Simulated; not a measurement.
How the vibrations of WC change with volume

Computed with an electronic-structure code, DFT PBEsol, scalar-relativistic, plane waves, PAW. Settings: 420 eV plane-wave cutoff, Γ-centred 18×18×14 mesh, Fermi-Dirac smearing of 0.15 eV. No spin polarisation. Phonons by linear response, acoustic sum rule imposed.

Equilibrium structure at this level:
```xyz
2
Lattice="2.8994 0.0000 0.0000 -1.4497 2.5109 0.0000 0.0000 0.0000 2.8265" Properties=species:S:1:pos:R:3 pbc="T T T"
W     0.0000    0.0000    0.0000
C     1.4497    0.8370    1.4133
```

In a metal, frequencies depend on the k mesh and the smearing, soft modes most. Spin–orbit coupling is left out, which can shift energies with elements as heavy as these.

Cells at 0.98 and 1.02 times the equilibrium volume were relaxed in shape and atoms as far as symmetry leaves them free; γ = −d ln ν / d ln V, modes matched by rank.

Problem. Give the optical frequencies at Γ (cm⁻¹) at the three volumes and the mode Grüneisen parameters.

Solution.
```csv
0.98 V,V,1.02 V,γ,degeneracy
618,591,565,2.24,1
642,622,603,1.55,2
```

Problem. What pressures hold the two strained cells, and what bulk modulus follows?

Solution. 8.56 GPa at 0.98 V and -7.70 GPa at 1.02 V, so B = −dP/d ln V ≈ 407 GPa.

Cost: 6 runs of about 2.8 core-minutes in all, on Intel Xeon 6975P-C (Granite Rapids) (shared hosts).